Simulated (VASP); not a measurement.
# GdO (F-43m) in VASP: further runs

One crystal, GdO, is run at these levels: PBE; tasks: single point.

Program: VASP 6.6.1. These are calculated values, not measurements. Logs are shortened: lines on timing, memory, paths and dates and some standing lists are left out, and cuts for length are marked.

### 1 The structure

It takes space group F-43m (No. 216, cubic). Conventional cell: a = 5.400 Å, b = 5.400 Å, c = 5.400 Å, α = 90.00°, β = 90.00°, γ = 90.00°. Around Gd (site symmetry -43m) lie 4 O at 2.34 Å. O (site symmetry -43m) is surrounded by 4 Gd at 2.34 Å.

### 2 Single point, PBE, collinear spin, ferromagnetic start

Input file INCAR:

```
ADDGRID = False
ALGO = Normal
EDIFF = 1E-6
ENCUT = 600
GGA = PE
ISIF = 2
ISMEAR = 0
ISPIN = 2
LASPH = True
LCHARG = False
LMAXMIX = 6
LORBIT = 11
LREAL = False
LWAVE = False
MAGMOM = 7 0
NELM = 100
PREC = Accurate
SIGMA = 0.05
```

Input file KPOINTS:

```
k-points
0
Gamma
  2 2 2
```

Input file POSCAR:

```
GdO
1.0
    0.0000000000      2.7000000000      2.7000000000
    2.7000000000      0.0000000000      2.7000000000
    2.7000000000      2.7000000000      0.0000000000
Gd O
1 1
Direct
    0.0000000000      0.0000000000      0.0000000000
    0.7500000000      0.7500000000      0.7500000000
```

Potentials or basis: VASP PAW PBE potentials, release 64 (Gd, O_s).

Command:

```
> cat potpaw_PBE.64/Gd/POTCAR potpaw_PBE.64/O_s/POTCAR > POTCAR
> mpirun -np 1 vasp_std > vasp.out
```

OUTCAR:

```text
EDIFF = 1E-6
   ENCUT = 600
   GGA = PE
   ISIF = 2
   ISMEAR = 0
   ISPIN = 2
   LASPH = True
   LORBIT = 11
   LREAL = False
   NELM = 100
   PREC = Accurate

 Found      3 irreducible k-points:

 Following reciprocal coordinates:
            Coordinates               Weight
  0.000000  0.000000  0.000000      1.000000
  0.500000  0.000000  0.000000      4.000000
  0.500000  0.500000  0.000000      3.000000
   k-points           NKPTS =      3   k-points in BZ     NKDIM =      3   number of bands    NBANDS=     20
   number of dos      NEDOS =    301   number of ions     NIONS =      2
   total plane-waves  NPLWV =  32768
   dimension x,y,z NGX =    32 NGY =   32 NGZ =   32
   dimension x,y,z NGXF=    64 NGYF=   64 NGZF=   64
   ions per type =               1   1
   NGX,Y,Z   is equivalent  to a cutoff of  13.93, 13.93, 13.93 a.u.
   NGXF,Y,Z  is equivalent  to a cutoff of  27.86, 27.86, 27.86 a.u.
 SYSTEM =  unknown system
   PREC   = accura    normal or accurate (medium, high low for compatibility)
   ISTART =      0    job   : 0-new  1-cont  2-samecut
   ICHARG =      2    charge: 1-file 2-atom 10-const
   ISPIN  =      2    spin polarized calculation?
   LNONCOLLINEAR =      F non collinear calculations
   LSORBIT =      F    spin-orbit coupling
   LASPH  =      T    aspherical Exc in radial PAW
   ENCUT  =  600.0 eV  44.10 Ry    6.64 a.u.   7.63  7.63  7.63*2*pi/ulx,y,z
   NELM   =    100;   NELMIN=  2; NELMDL= -5     # of ELM steps
   EDIFF  = 0.1E-05   stopping-criterion for ELM
   LREAL  =      F    real-space projection
   EDIFFG = 0.1E-04   stopping-criterion for IOM
   NSW    =      0    number of steps for IOM
   IBRION =     -1    ionic relax: 0-MD 1-quasi-New 2-CG
   NFREE  =      0    steps in history (QN), initial steepest desc. (CG)
   ISIF   =      2    stress and relaxation
   ISYM   =      2    0-nonsym 1-usesym 2-fastsym
   POTIM  = 0.5000    time-step for ionic-motion
   TEBEG  =    0.0;   TEEND  =   0.0 temperature during run
   PSTRESS=    0.0 pullay stress
   NELECT =      24.0000    total number of electrons
   NUPDOWN=      -1.0000    fix difference up-down
   EMIN   =  10.00;   EMAX   =-10.00  energy-range for DOS
   EFERMI =   0.00;   METHOD = LEGACY
   ISMEAR =     0;   SIGMA  =   0.05  broadening in eV -4-tet -1-fermi 0-gaus
   EFERMI_NEDOS =   21; number of points for ismear=-14 and -15
   IALGO  =     38    algorithm
   IMIX   =      4    mixing-type and parameters
     AMIX     =   0.40;   BMIX     =  1.00
     AMIX_MAG =   1.60;   BMIX_MAG =  1.00
  volume/ion in A,a.u.               =      19.68       132.83
  Fermi-wavevector in a.u.,A,eV,Ry     =   1.388156  2.623234 26.218100  1.926976
  Thomas-Fermi vector in A             =   2.512309
   LORBIT       =     11    0 simple, 1 ext, 2 COOP (PROOUT), +10 PAW based schemes
   GGA     = PE    functional components
   LHFCALC =     F    Hartree Fock is set to
   AEXX    =    0.0000 exact exchange contribution
   IVDW    =     0    specifies the selected vdW correction
   LEPSILON=     F    determine dielectric tensor
   LRPA    =     F    only Hartree local field effects (RPA)
 spin polarized calculation
 Gauss-broadening in eV      SIGMA  =   0.05
  energy-cutoff  :      600.00
  volume of cell :       39.37
 maximum number of plane-waves:      1363
 NGX is ok and might be reduce to    32
   NGX = 15   NGY = 15   NGZ = 15

 number of electron      24.0000005 magnetization       7.0009034

 Free energy of the ion-electron system (eV)
  ---------------------------------------------------
  ext. energy  EPLUGINS =         0.00000000
  ---------------------------------------------------
  free energy    TOTEN  =       -22.25181090 eV

  energy without entropy =      -22.24080341  energy(sigma->0) =      -22.24630715

 E-fermi :   4.3700     XC(G=0): -10.1063

 val. band max:        4.3634684839   @ k =   0.5000   0.0000   0.0000
 cond. band min:       4.3955599389   @ k =   0.5000   0.5000   0.0000
 fundamental gap:      0.0320914550
 Fermi energy:         4.3700325942

 spin component 1

 k-point     1 :       0.0000    0.0000    0.0000
  band No.  band energies     occupation
      1     -41.0187      1.00000
      2     -18.3241      1.00000
      3     -18.3241      1.00000
      4     -18.3241      1.00000
      5     -15.2191      1.00000
      6      -1.6212      1.00000
[... 12 lines left out ...]
     19       8.9466      0.00000
     20       8.9466      0.00000

 k-point     2 :       0.5000    0.0000    0.0000
  band No.  band energies     occupation
      1     -40.9799      1.00000
      2     -19.2755      1.00000
      3     -18.4033      1.00000
      4     -18.4033      1.00000
      5     -14.4162      1.00000
      6      -1.3025      1.00000
[... 12 lines left out ...]
     19       7.4103      0.00000
     20       9.0520      0.00000

 k-point     3 :       0.5000    0.5000    0.0000
  band No.  band energies     occupation
      1     -40.9671      1.00000
      2     -19.3665      1.00000
      3     -18.5264      1.00000
      4     -18.5264      1.00000
      5     -14.1644      1.00000
      6      -2.1466      1.00000
[... 12 lines left out ...]
     19       9.0997      0.00000
     20       9.0997      0.00000
 Fermi energy:         4.3700325942

 spin component 2

 k-point     1 :       0.0000    0.0000    0.0000
  band No.  band energies     occupation
      1     -37.9582      1.00000
      2     -16.1207      1.00000
      3     -16.1207      1.00000
      4     -16.1207      1.00000
      5     -15.2704      1.00000
      6      -1.4100      1.00000
[... 12 lines left out ...]
     19       9.8586      0.00000
     20       9.8586      0.00000

 k-point     2 :       0.5000    0.0000    0.0000
  band No.  band energies     occupation
      1     -37.9053      1.00000
      2     -17.7203      1.00000
      3     -16.2228      1.00000
      4     -16.2228      1.00000
      5     -13.9218      1.00000
      6      -1.0100      1.00000
[... 12 lines left out ...]
     19       8.1090      0.00000
     20      10.1552      0.00000

 k-point     3 :       0.5000    0.5000    0.0000
  band No.  band energies     occupation
      1     -37.8879      1.00000
      2     -17.8828      1.00000
      3     -16.3827      1.00000
      4     -16.3827      1.00000
      5     -13.5643      1.00000
      6      -1.9440      1.00000
[... 12 lines left out ...]
     19      10.2630      0.00000
     20      10.2630      0.00000

------------------------ aborting loop because EDIFF is reached ----------------------------------------

  FORCE on cell =-STRESS in cart. coord.  units (eV):
  Direction    XX          YY          ZZ          XY          YZ          ZX
  --------------------------------------------------------------------------------------
  -------------------------------------------------------------------------------------
  Total       -0.0885077     -0.0885077     -0.0885077      0.0000000      0.0000000     -0.0000000
  in kB       -3.6022191     -3.6022191     -3.6022191      0.0000000      0.0000000     -0.0000000
  external PRESSURE =      -3.6022191 kB  Pullay stress =       0.0000000 kB

 VOLUME and BASIS-vectors are now :
 -----------------------------------------------------------------------------
  energy-cutoff  :      600.00
  volume of cell :       39.37
      direct lattice vectors                 reciprocal lattice vectors
     0.000000000  2.700000000  2.700000000    -0.185185185  0.185185185  0.185185185
     2.700000000  0.000000000  2.700000000     0.185185185 -0.185185185  0.185185185
     2.700000000  2.700000000  0.000000000     0.185185185  0.185185185 -0.185185185

 POSITION                                       TOTAL-FORCE (eV/Angst)
 -----------------------------------------------------------------------------------
      0.00000      0.00000      0.00000        -0.000000     -0.000000     -0.000000
      4.05000      4.05000      4.05000         0.000000      0.000000      0.000000
 -----------------------------------------------------------------------------------
    total drift:                               -0.000000     -0.000000      0.000000

  FREE ENERGIE OF THE ION-ELECTRON SYSTEM (eV)
  ---------------------------------------------------
  free  energy   TOTEN  =       -22.2518108964 eV

  energy  without entropy=      -22.2408034104  energy(sigma->0) =      -22.24630715

 total charge

# of ion       s       p       d       f       tot
--------------------------------------------------
    1        2.033   5.632   0.452   7.127  15.244
    2        1.795   4.118   0.000   0.000   5.913
--------------------------------------------------
tot          3.828   9.750   0.452   7.127  21.158

 magnetization (x)

# of ion       s       p       d       f       tot
--------------------------------------------------
    1       -0.006  -0.063   0.093   6.660   6.685
    2        0.000  -0.074   0.000   0.000  -0.074
--------------------------------------------------
tot         -0.005  -0.137   0.093   6.660   6.611
```

stdout:

```text
POSCAR found type information on POSCAR GdO
 POSCAR found :  2 types and       2 ions
 scaLAPACK will be used
 LDA part: xc-table for (Slater+PW92), standard interpolation
 POSCAR, INCAR and KPOINTS ok, starting setup
 FFT: planning ... GRIDC
 FFT: planning ... GRID_SOFT
 FFT: planning ... GRID
 WAVECAR not read
 entering main loop
```

Wall time 27 s (1 thread of Intel Xeon Platinum 8375C at 2.90GHz (Ice Lake), shared host); peak memory 0.2 GiB.

The run converged, but some of its settings lie outside the range that counts as converged, so its numbers aren't taken as properties of the crystal.

What came out:

```
Free energy                                           : -22.2518 eV
Pressure                                              : -0.4 GPa
Band gap on the k mesh                                : none (metal or under the smearing width)
Net moment                                            : 7.00 μB per cell
Site moments                                          : Gd +6.68; O -0.07 μB
Valence electrons inside the program's atomic spheres : Gd 15.24; O 5.91
```

Caveat: the k mesh is coarse (spacing up to 1.01 Å⁻¹), so the values aren't converged; spin-orbit coupling is left out, which moves the levels of the heavy elements; a cell with one magnetic atom can't hold antiferromagnetic order, which such compounds often take; without U or exact exchange the f levels are misplaced, which can close gaps and shift moments and volumes.

### 3 Single point, PBE, collinear spin, ferromagnetic start

INCAR is that of step 2.

KPOINTS is that of step 2.

Input file POSCAR:

```
GdO
1.0
    0.0000000000      2.7000000000      2.7000000000
    2.7000000000      0.0000000000      2.7000000000
    2.7000000000      2.7000000000      0.0000000000
Gd O
1 1
Direct
   -0.0187510000      0.0083290000      0.0178600000
    0.7529010000      0.7293570000      0.7786270000
```

Potentials or basis: VASP PAW PBE potentials, release 64 (Gd, O_s).

Command:

```
> cat potpaw_PBE.64/Gd/POTCAR potpaw_PBE.64/O_s/POTCAR > POTCAR
> mpirun -np 1 vasp_std > vasp.out
```

OUTCAR:

```text
EDIFF = 1E-6
   ENCUT = 600
   GGA = PE
   ISIF = 2
   ISMEAR = 0
   ISPIN = 2
   LASPH = True
   LORBIT = 11
   LREAL = False
   NELM = 100
   PREC = Accurate

 Found      8 irreducible k-points:

 Following reciprocal coordinates:
            Coordinates               Weight
  0.000000  0.000000  0.000000      1.000000
  0.500000  0.000000  0.000000      1.000000
  0.000000  0.500000  0.000000      1.000000
  0.000000  0.000000  0.500000      1.000000
  0.500000  0.500000  0.500000      1.000000
  0.500000  0.500000  0.000000      1.000000
   k-points           NKPTS =      8   k-points in BZ     NKDIM =      8   number of bands    NBANDS=     20
   number of dos      NEDOS =    301   number of ions     NIONS =      2
   total plane-waves  NPLWV =  32768
   dimension x,y,z NGX =    32 NGY =   32 NGZ =   32
   dimension x,y,z NGXF=    64 NGYF=   64 NGZF=   64
   ions per type =               1   1
   NGX,Y,Z   is equivalent  to a cutoff of  13.93, 13.93, 13.93 a.u.
[... 347 lines left out ...]
     19      10.2647      0.00000
     20      10.3665      0.00000

 [... further k-points ...]

------------------------ aborting loop because EDIFF is reached ----------------------------------------

  FORCE on cell =-STRESS in cart. coord.  units (eV):
  Direction    XX          YY          ZZ          XY          YZ          ZX
  --------------------------------------------------------------------------------------
  -------------------------------------------------------------------------------------
  Total        0.0534189      0.0535766      0.0402701      0.0003461     -0.0931758      0.2468042
  in kB        2.1741232      2.1805437      1.6389738      0.0140846     -3.7922105     10.0448136
  external PRESSURE =       1.9978802 kB  Pullay stress =       0.0000000 kB

 VOLUME and BASIS-vectors are now :
 -----------------------------------------------------------------------------
  energy-cutoff  :      600.00
  volume of cell :       39.37
      direct lattice vectors                 reciprocal lattice vectors
     0.000000000  2.700000000  2.700000000    -0.185185185  0.185185185  0.185185185
     2.700000000  0.000000000  2.700000000     0.185185185 -0.185185185  0.185185185
     2.700000000  2.700000000  0.000000000     0.185185185  0.185185185 -0.185185185

 POSITION                                       TOTAL-FORCE (eV/Angst)
 -----------------------------------------------------------------------------------
      0.07071      2.69759      2.67186         0.066605      0.102007      0.189500
      4.07156      4.13513      4.00210        -0.066605     -0.102007     -0.189500
 -----------------------------------------------------------------------------------
    total drift:                                0.000155     -0.000074      0.000501

  FREE ENERGIE OF THE ION-ELECTRON SYSTEM (eV)
  ---------------------------------------------------
  free  energy   TOTEN  =       -22.2424868957 eV

  energy  without entropy=      -22.2372939574  energy(sigma->0) =      -22.23989043

 total charge

# of ion       s       p       d       f       tot
--------------------------------------------------
    1        2.034   5.631   0.466   7.109  15.239
    2        1.795   4.127   0.000   0.000   5.922
--------------------------------------------------
tot          3.829   9.757   0.466   7.109  21.161

 magnetization (x)

# of ion       s       p       d       f       tot
--------------------------------------------------
    1       -0.004  -0.060   0.141   6.689   6.766
    2        0.002  -0.052   0.000   0.000  -0.050
--------------------------------------------------
tot         -0.002  -0.112   0.141   6.689   6.716
```

OSZICAR:

```text
N       E                     dE             d eps       ncg     rms          rms(c)
DAV:   1     0.158946114202E+03    0.15895E+03   -0.96868E+03   816   0.667E+03
DAV:   2     0.314324345527E+01   -0.15580E+03   -0.13761E+03   812   0.433E+02
DAV:   3    -0.196768231909E+02   -0.22820E+02   -0.22149E+02   924   0.153E+02
[... 12 lines left out ...]
DAV:  16    -0.222424434152E+02   -0.52381E-04   -0.52263E-04  1112   0.753E-01    0.193E-01
DAV:  17    -0.222424948215E+02   -0.51406E-04   -0.10434E-04  1144   0.520E-01    0.151E-01
DAV:  18    -0.222424852778E+02    0.95437E-05   -0.47764E-05   872   0.502E-01    0.119E-01
DAV:  19    -0.222424860438E+02   -0.76605E-06   -0.33083E-05  1104   0.213E-01    0.852E-02
DAV:  20    -0.222424868470E+02   -0.80316E-06   -0.10211E-05  1016   0.870E-02    0.554E-02
DAV:  21    -0.222424868957E+02   -0.48680E-07   -0.63728E-07   484   0.179E-02
   1 F= -.22242487E+02 E0= -.22239890E+02  d E =-.519294E-02  mag=     7.2507
```

Run time: 41 s. Hardware: 1 thread of Intel Xeon Platinum 8375C at 2.90GHz (Ice Lake), shared host; peak memory 0.21 GiB.

The run converged, but some of its settings lie outside the range that counts as converged, so its numbers aren't taken as properties of the crystal.

What came out:

```
Free energy                                           : -22.2425 eV
Pressure                                              : 0.2 GPa
Largest force                                         : 0.225 eV/Å
Band gap on the k mesh                                : none (metal or under the smearing width)
Net moment                                            : 7.25 μB per cell
Site moments                                          : Gd +6.77; O -0.05 μB
Valence electrons inside the program's atomic spheres : Gd 15.24; O 5.92
```

Caveat: the k mesh is coarse (spacing up to 1.01 Å⁻¹), so the values aren't converged; spin-orbit coupling is left out, which moves the levels of the heavy elements; a cell with one magnetic atom can't hold antiferromagnetic order, which such compounds often take; without U or exact exchange the f levels are misplaced, which can close gaps and shift moments and volumes.

### 4 For comparison

An earlier run on the cell as given: functional PBE; potentials or basis VASP PAW PBE potentials, release 64 (Gd, O); cutoff 520 eV; k mesh 9 × 9 × 9; occupations fermi-dirac, width 0.05 eV; collinear spin, ferromagnetic start; starting moments [7.0, 0.0] μB.

* Pressure: -0.6 GPa
* Band gap on the k mesh: none (metal or under the smearing width)
* Net moment: 7.57 μB per cell
* Site moments: Gd +6.87; O -0.02 μB
* Valence electrons inside the program's atomic spheres: Gd 15.21; O 5.00
